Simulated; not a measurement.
# AlN (P6_3mc): B in place of Al, part 2 of 2

Aim: put B in place of Al into a supercell of AlN (P6_3mc) with 36 atoms, relax the atoms and find what it costs and how the neighbours respond.

DFT PBEsol, scalar-relativistic, plane waves, PAW. The steps go on from the part before.

## 5. The output, continued: B_Al, charge +0, atoms relaxed at the host's cell

Output, continued:

```text
relax step   5: F+E_penalty+E_count = -15933.15424365 eV  Δ(F+E_penalty+E_count) = -2.407e-2 eV  max|allowed force component| = 1.082e-1 eV/Å  Δτ_max = 0.0355 Å  (4 SCF iters, dr2 threshold 5.47e-5 eV, accepted)
SCF iter   1: F=—  HF=-15933.155855 eV  |F-HF|=—  |Δ(HF+E_count)|=         —  Δρ=3.72e-4  dr2=5.15e-4  ethr=4.57e-6  ⟨swp⟩=2.0  Hψ=423  notcnv=0  defer=59
preconditioner: auto → Resta (q_TF=auto, 2.324 Å⁻¹)  ε∞=4.2  [insulator: Δε(μ)=4.772 eV  Ē_g=12.928 eV  σ=0.020 eV  W_gap=1.00  n_scr=86 (ndim 8)  ℏωp=23.0 eV  f_vac=0.000  D(μ)=0.00/eV (n_scr^D=0)  ε∞_Penn≈4.2]
SCF iter   2: F=—  HF=-15933.155722 eV  |F-HF|=—  |Δ(HF+E_count)|=   1.33e-4  Δρ=1.81e-4  dr2=1.02e-4  ethr=3.58e-7  ⟨swp⟩=1.0  Hψ=250  notcnv=0  defer=59
SCF iter   3: F=—  HF=-15933.155703 eV  |F-HF|=—  |Δ(HF+E_count)|=   1.85e-5  Δρ=5.25e-5  dr2=9.19e-6  ethr=7.09e-8  ⟨swp⟩=2.0  Hψ=268  notcnv=0  defer=59
SCF iter   4: F=—  HF=-15933.155661 eV  |F-HF|=—  |Δ(HF+E_count)|=   4.23e-5  Δρ=1.40e-5  dr2=6.53e-7  ethr=6.38e-9  ⟨swp⟩=2.0  Hψ=298  notcnv=0  defer=59
SCF iter   5: F=-15933.155661 eV  HF=-15933.155661 eV  |F-HF|=1.62e-8  |Δ(HF+E_count)|=   8.57e-8  Δρ=3.31e-6  dr2=4.27e-8  ethr=6.94e-11  ⟨swp⟩=16.0  Hψ=1484  notcnv=0
SCF 6 converged in 5 iterations: F = -15933.155661 eV  dr2 = 4.27e-8
relax step   6: F+E_penalty+E_count = -15933.15566101 eV  Δ(F+E_penalty+E_count) = -1.417e-3 eV  max|allowed force component| = 9.789e-3 eV/Å  Δτ_max = 0.0068 Å  (5 SCF iters, accepted)
SCF converged after 5 iterations
Free energy (F): -15933.155661 eV
Harris-Foulkes:  -15933.155661 eV  (|F-HF|=1.62e-8)
Internal energy: -15933.155661 eV  (E = F + TS)
E sigma→0 (E₀):  -15933.155661 eV
Fermi energy:    9.115462 eV
--- Per-component energies (eV) ---
  E_band       = 233.127838
  E_kinetic    = 2857.725666
  E_local      = -4077.854120  (includes V_loc(G=0)·N_el)
  E_nonlocal   = 998.477083
  E_hartree    = 1401.407099
  E_xc         = -1796.971382
  E_vxc        = -1933.061890  (∫ρ·V_xc dr)
  E_paw        = -10016.761446  (= ΣΔE_a)
  E_vpaw       = -414.975769  (= ΣTr[D̂ρ^β])
  E_aug_tail   = 0.001682  (compensation charges beyond the density's cutoff)
  E_ewald      = -5300.026096
  E_core_change = 0.845853  (= ΣΔE_core)
  E_smearing   = -0.000000  (= −TS)
  E_closure    = 0.000000  (closes the sum)
  Σ components = -15933.155661   (vs F -15933.155661, Δ=0.00e0)
--- Forces (eV/Å), atoms counted from 1 ---
  atom   1  B     -0.00000000     0.00000000    -0.00781996
  atom   2  Al    -0.00035012    -0.00454999    -0.00156602
  atom   3  Al    -0.00376535     0.00257820    -0.00156602
  atom   4  Al     0.00376535     0.00257820    -0.00156602
  atom   5  Al     0.00035012    -0.00454999    -0.00156602
  atom   6  Al    -0.00411546     0.00197178    -0.00156602
  atom   7  Al    -0.00000000     0.00000000    -0.00242064
  atom   8  Al    -0.00000000     0.00000000     0.00161288
  atom   9  Al     0.00411546     0.00197178    -0.00156602
  atom  10  Al     0.00252652    -0.00145869    -0.00329955
  atom  11  Al    -0.00172147    -0.00099389     0.00450463
  atom  12  Al    -0.00252652    -0.00145869    -0.00329955
  atom  13  Al     0.00000000     0.00198778     0.00450463
  atom  14  Al     0.00000000    -0.00104255    -0.00978942
  atom  15  Al     0.00000000     0.00291738    -0.00329955
  atom  16  Al    -0.00090287     0.00052127    -0.00978942
  atom  17  Al     0.00172147    -0.00099389     0.00450463
  atom  18  Al     0.00090287     0.00052127    -0.00978942
  atom  19  N     -0.00000000     0.00000000     0.00968359
  atom  20  N      0.00430727     0.00140501     0.00312029
  atom  21  N     -0.00093686    -0.00443271     0.00312029
  atom  22  N      0.00093686    -0.00443271     0.00312029
  atom  23  N     -0.00430727     0.00140501     0.00312029
  atom  24  N      0.00337041     0.00302770     0.00312029
  atom  25  N     -0.00000000     0.00000000     0.00706985
  atom  26  N     -0.00000000     0.00000000    -0.00198233
  atom  27  N     -0.00337041     0.00302770     0.00312029
  atom  28  N      0.00095047    -0.00054876     0.00447988
  atom  29  N      0.00137076     0.00079141     0.00281346
  atom  30  N     -0.00095047    -0.00054876     0.00447988
  atom  31  N      0.00000000    -0.00158281     0.00281346
  atom  32  N      0.00000000     0.00210566    -0.00386774
  atom  33  N      0.00000000     0.00109751     0.00447988
  atom  34  N      0.00182356    -0.00105283    -0.00386774
  atom  35  N     -0.00137076     0.00079141     0.00281346
  atom  36  N     -0.00182356    -0.00105283    -0.00386774
  max |Σ_I F_I| component: 7.21e-6 eV/Å
--- Band table (eV) ---
  k-point 0: bands = ["-8.1034", "-7.2730", "-6.9275", "-6.9275", "-6.6586", "-6.4865", "-6.4748", "-6.4748", "-6.2107", "-6.1023", "-6.1023", "-5.7493", "-5.6963", "-5.6670", "-5.6670", "-5.5930", "-5.5533", "-5.5533", "0.9418", "1.6479", "1.8198", "1.8198", "2.0381", "2.1342", "2.1500", "2.1500", "2.2385", "2.2385", "2.3081", "2.3655", "2.3655", "2.4733", "2.4733", "2.6028", "2.6535", "2.7473", "2.7473", "3.4140", "3.5392", "3.5392", "3.8949", "3.8949", "4.4581", "4.7488", "4.7488", "4.9234", "4.9234", "5.0331", "5.1008", "5.3623", "5.3623", "5.4112", "5.5259", "5.5259", "5.5947", "5.6369", "5.7330", "5.7330", "5.7470", "5.8587", "5.8587", "5.9159", "6.0603", "6.0603", "6.1107", "6.2027", "6.2027", "6.3625", "6.3625", "6.4245", "6.6541", "6.6541", "11.5008", "12.2113", "12.2861", "12.2861", "12.5455", "12.6107", "12.6107", "12.8336", "12.8336", "12.9857", "13.0134", "13.0134", "13.2221", "13.3959", "13.3959", "13.5193", "14.7029", "14.8115", "14.8115", "15.0559", "15.0559", "15.2646", "15.2839", "15.4676", "15.4676", "15.7555", "15.9329", "15.9329", "16.2955", "16.2955", "16.5155", "16.7202", "16.7202", "17.0280", "17.2590", "17.3243"]
  k-point 1: bands = ["-7.9872", "-7.4288", "-7.1311", "-7.0173", "-6.8077", "-6.4043", "-6.2860", "-6.1703", "-6.0406", "-5.9887", "-5.9539", "-5.9088", "-5.8734", "-5.7915", "-5.7662", "-5.6323", "-5.4958", "-5.4936", "0.7113", "1.2289", "1.4088", "1.5623", "1.7204", "1.8199", "1.8642", "1.9310", "1.9871", "2.0525", "2.2036", "2.6885", "2.7897", "2.8128", "3.1640", "3.2955", "3.2970", "3.5791", "3.6513", "3.8328", "3.9343", "4.0080", "4.1074", "4.1902", "4.2465", "4.2631", "4.4164", "4.4621", "4.6400", "4.7452", "4.9382", "5.0291", "5.1233", "5.2627", "5.3334", "5.3366", "5.4746", "5.5115", "5.5591", "5.5906", "5.6942", "5.7159", "5.7998", "5.8059", "5.9433", "6.0111", "6.0385", "6.1017", "6.1581", "6.2620", "6.3698", "6.4507", "6.6514", "6.7301", "11.6952", "11.9536", "12.4262", "12.4555", "12.4754", "12.6120", "12.6503", "12.9302", "13.0650", "13.3576", "13.3981", "13.5008", "13.8017", "13.8515", "14.0390", "14.2101", "14.2947", "14.3364", "14.9699", "15.1658", "15.2561", "15.4727", "15.5712", "15.6360", "15.7052", "15.8593", "15.8800", "15.9547", "16.0162", "16.1888", "16.3559", "16.3705", "16.4778", "16.5969", "16.7135", "17.0032"]
--- Relaxed structure (6 steps of the walk, 6 accepted, 0 SCFs on fresh bases) ---
  F+E_penalty+E_count = -15933.15566101 eV   max|allowed force component| = 9.789e-3 eV/Å
  atoms:
    - { symbol: B, position: [0.05271746827528141, 0.3860508016086147, 0.05271746827528141] }
    - { symbol: Al, position: [0.05764743310793077, 0.0588439550734928, 0.38378435162086333] }
    - { symbol: Al, position: [0.38378435162086333, 0.39098076644126406, 0.7255106217401593] }
    - { symbol: Al, position: [0.7255106217401593, 0.39098076644126406, 0.38378435162086333] }
    - { symbol: Al, position: [0.38378435162086344, 0.058843955073492826, 0.05764743310793083] }
    - { symbol: Al, position: [0.057647433107930746, 0.7171176849541966, 0.7255106217401593] }
    - { symbol: Al, position: [0.389907765058794, 0.7232410983921272, 0.389907765058794] }
    - { symbol: Al, position: [0.7223401423621095, 0.05567347569544295, 0.7223401423621095] }
    - { symbol: Al, position: [0.7255106217401595, 0.7171176849541967, 0.05764743310793086] }
    - { symbol: Al, position: [0.7829118110613433, 0.11624514439467662, 0.11252273045943251] }
    - { symbol: Al, position: [0.7786076399783207, 0.7780662759483503, 0.44473294261501706] }
    - { symbol: Al, position: [0.11252273045943251, 0.11624514439467659, 0.7829118110613433] }
    - { symbol: Al, position: [0.44473294261501695, 0.1119409733116539, 0.44473294261501695] }
    - { symbol: Al, position: [0.11129928537171685, 0.7695363418232899, 0.11129928537171685] }
    - { symbol: Al, position: [0.7829118110613433, 0.4458560637927659, 0.7829118110613433] }
    - { symbol: Al, position: [0.1112992853717168, 0.44463261870505016, 0.4362030084899567] }
    - { symbol: Al, position: [0.44473294261501706, 0.7780662759483503, 0.7786076399783207] }
    - { symbol: Al, position: [0.4362030084899567, 0.44463261870505016, 0.1112992853717168] }
    - { symbol: N, position: [0.9425950095816883, 0.2759283429150217, 0.9425950095816883] }
    - { symbol: N, position: [0.9299342584615418, 0.9263713511230923, 0.26027341900459977] }
    - { symbol: N, position: [0.2602734190045999, 0.26326759179487513, 0.593038017789759] }
    - { symbol: N, position: [0.5930380177897591, 0.2632675917948752, 0.26027341900459994] }
    - { symbol: N, position: [0.2602734190045998, 0.9263713511230922, 0.9299342584615418] }
    - { symbol: N, position: [0.9299342584615419, 0.5936067523379334, 0.5930380177897591] }
    - { symbol: N, position: [0.2637902942210166, 0.59712362755435, 0.2637902942210166] }
    - { symbol: N, position: [0.5954844097587569, 0.9288177430920902, 0.5954844097587569] }
    - { symbol: N, position: [0.593038017789759, 0.5936067523379331, 0.9299342584615418] }
    - { symbol: N, position: [0.9913652726639117, 0.3246986059972452, 0.2866365667028871] }
    - { symbol: N, position: [0.9848987142071559, 0.9861731337256162, 0.652839800392283] }
    - { symbol: N, position: [0.2866365667028871, 0.3246986059972452, 0.9913652726639117] }
    - { symbol: N, position: [0.6528398003922831, 0.3182320475404895, 0.6528398003922831] }
    - { symbol: N, position: [0.31826882618514674, 0.9844175042093861, 0.31826882618514674] }
    - { symbol: N, position: [0.9913652726639118, 0.6199699000362205, 0.9913652726639118] }
    - { symbol: N, position: [0.31826882618514696, 0.6516021595184802, 0.6510841708760529] }
    - { symbol: N, position: [0.6528398003922831, 0.9861731337256163, 0.984898714207156] }
    - { symbol: N, position: [0.6510841708760529, 0.6516021595184802, 0.31826882618514696] }
```

Wall time 15 s (8 threads of Arm Neoverse V1, shared host); peak memory 0.73 GiB.

Step by step:

```tsv
step	energy from step 1 (eV/cell)	largest force component (eV/Å)
1	0.0000	2.6748
2	-1.1243	1.6424
3	-1.3966	1.3897
4	-1.4645	0.5702
5	-1.4885	0.1082
6	-1.4900	0.0098
```

Step 1 is the start.

The largest move, 0.22 Å, is shared by several atoms, N28 among them.

It ends with free energy -15933.156 eV, gap on the mesh 4.77 eV.

Density in a lattice plane of the grid's cell (edges 7.34 and 7.34 Å, at 0.386 of the third edge), which holds B and Al.

Ten even steps from '0' (0.05 e/Å³) to '9' (2.43 e/Å³):
```
211124796210000000001232
100001343200000000001232
100000111100000000001121
000000000000000000000010
000000000000011221000000
000000000000124553100000
000001110000125985200000
000012211000013664200000
000012211000001232100000
000011110000000111000000
000000000000000000000000
110000000000000000000111
431000000000000000001234
952100000000111110001259
952000000000122110000148
531000000000122100000013
321000000000011000000001
222111111000000000000001
211223553100000000000011
222235996210000000000112
```
Columns run along the first of these edges and rows up along the second, over one cell in 24 and 20 even steps from the bottom left corner. Atoms in the plane (fractional): B at (0.05, 0.05), Al at (0.38, 0.73), Al at (0.73, 0.38).

ELF in the same plane.

Ten even steps from ' ' (0.01) to '@' (0.88):
```
##++--==##%%%%%%@@%%**--....::::::..::++##%%%%%%
**==::..==##@@@@@@%%**::..  ..::::..::++%%@@%%%%
++--..  ..==##@@@@%%++::..  ......    ..**@@@@##
--..      ..::----..  ..::--======::    ..++**++
..        ....          **##%%%%%%%%==    ..::::
      ..--==++--      ..%%@@@@@@@@@@%%==........
..  ..--++######==    ::%%@@@@%%%%@@%%++::..::::
::..::++##%%%%%%##==..::**%%@@%%@@@@%%++....::::
::..::++%%@@%%##**==....::++%%@@@@@@##==..  ....
..    ::**%%%%**==::..    ::++##%%%%**--..  ....
==::    ..==++--::..      ........      ::----==
%%%%--    ......        ..::::..        ++####%%
@@@@@@==........      ..==++**++..    ..%%@@@@@@
%%@@@@**::..::::......--**##%%%%**..  ::%%@@@@%%
##%%%%++..  ..::::..::++%%%%%%%%##==..::**%%@@%%
@@@@##--      ....  ..==%%@@%%##**--....::++##%%
%%%%**--....::----      ==####++--::      ..==##
--::::==++**##%%%%++      ----::..        ..::--
..    **@@%%%%@@@@@@++    ......      ..::--====
##::..**@@@@##%%@@@@##--..::::....  ..--++**####
```
Columns run along the first of these edges and rows up along the second, over one cell in 24 and 20 even steps from the bottom left corner. Atoms in the plane (fractional): B at (0.05, 0.05), Al at (0.38, 0.73), Al at (0.73, 0.38).

Both are smooth fields of the valence electrons: close to the nuclei they are not physical.

The highest ELF values outside the cores: 0.91 on the N–B line, 0.8 Å from N; 0.90 on the N–Al line, 0.8 Å from N; 0.90 on the B–N line, 0.8 Å from B.

## 6. The neighbours

| state | neighbours of the first change (round the atom where it ends) | largest move from the ideal sites (Å) | cell moment (μB) | gap on the mesh (eV) |
| --- | --- | --- | --- | --- |
| ideal sites | 3 N at 1.89, 1 N at 1.90 Å |  | 0.00 |  |
| charge 0 | 1 N at 1.65, 3 N at 1.69 Å | 0.22 | 0.00 | 4.77 |

## 7. Outcome

What follows sums up all 2 parts.

| quantity | value |
| --- | --- |
| formation energy, neutral | 2.21 eV |
| largest move, neutral | 0.22 Å |

What this shows: With atoms taken from and given to the elements' standard states, the neutral defect costs 2.21 eV; that is one limit of the chemical potentials, and it holds no correction for gases. In the neutral cell the 4 nearest neighbours move in by 0.22 Å on average. A cell of 36 atoms is small: the defect feels its images, and no test of size was made.
